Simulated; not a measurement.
Al₂Ru films: biaxial stress and wafer bow

Plane-wave DFT, PBE, scalar-relativistic PAW potentials, cutoff 420 eV, no spin-orbit coupling; no spin polarisation. Al₂Ru in space group I4/mmm, a structure that wasn't matched to a measured phase, strained equally along a and b of the conventional cell, with c and the atoms relaxed within the symmetry (a film with c along the normal). Stress is the in-plane mean, tension positive.

| strain (%) | stress (GPa) | E − E(0) (meV/atom) |
| --- | --- | --- |
| -3.0 | -10.18 | 25.9 |
| -2.0 | -6.63 | 11.3 |
| -1.0 | -3.23 | 2.7 |
| +0.0 | -0.03 | 0.0 |
| +1.0 | 2.92 | 2.7 |
| +2.0 | ? | 10.3 |
| +3.0 | 8.21 | 22.5 |

Task: Fit the stress, get the biaxial modulus and predict the missing row.

Result: A parabola through the given rows is σ = -0.05 + 3.069 ε -0.1048 ε² GPa (ε in %), so M = dσ/dε = 307 GPa at zero. It predicts 5.67 GPa at +2.0 %; the run gave 5.63 GPa. The miss is 0.04 GPa, so the fit holds. The negative square term means that the film is stiffer in compression than in tension. The energies check it: E/V = Mε² at small strain, and a cubic fit with V = 14.01 Å³/atom gives M = 307 GPa, in agreement.

Task: How much does a 50 nm film at -0.3 % strain bow a 300 mm Si(001) wafer 775 μm thick?

Result: The fit, without its small constant, gives σ = -0.93 GPa. Stoney's formula, κ = 6σt_f/(M_s t_s²) with M_s = 180.5 GPa for Si(001) (literature), gives |κ| = 2.57×10⁻³ m⁻¹ and a bow κr²/2 = 29.0 μm at r = 150 mm, with the film side convex (compression pushes the centre up). This assumes a single-crystal or fully textured, unrelaxed film at 0 K.

The cell has no gap in any row, so the stresses hang on mesh and smearing.

Cost: about 2.5 core-minutes for the runs cited, on Intel Xeon 6975P-C (Granite Rapids) (shared hosts).

The film stiffens steadily under compression and softens under tension, as expected of an anharmonic bonding potential: shortening the bonds sharply raises the overlap repulsion, while stretching them weakens the restoring force. The energies show the same asymmetry at larger strains, with 25.9 meV/atom at -3.0 % against 22.5 meV/atom at +3.0 %. The high modulus of 307 GPa probably reflects directional Ru 4d–Al 3p hybridisation on top of metallic cohesion. At the strain used for the wafer, the curvature of the stress hardly matters, so the bow follows from the linear stiffness and the assumed strain.

The missing gap disagrees with the known compound, an orthorhombic TiSi₂-type phase that is a narrow-gap semiconductor through d–p hybridisation. The likely cause is the tetragonal stacking chosen here, which changes that hybridisation. The modulus and bow therefore describe this tetragonal model and don't carry over directly to ordinary Al₂Ru films, whose lower symmetry could make the in-plane stress, and with it the wafer curvature, direction-dependent.
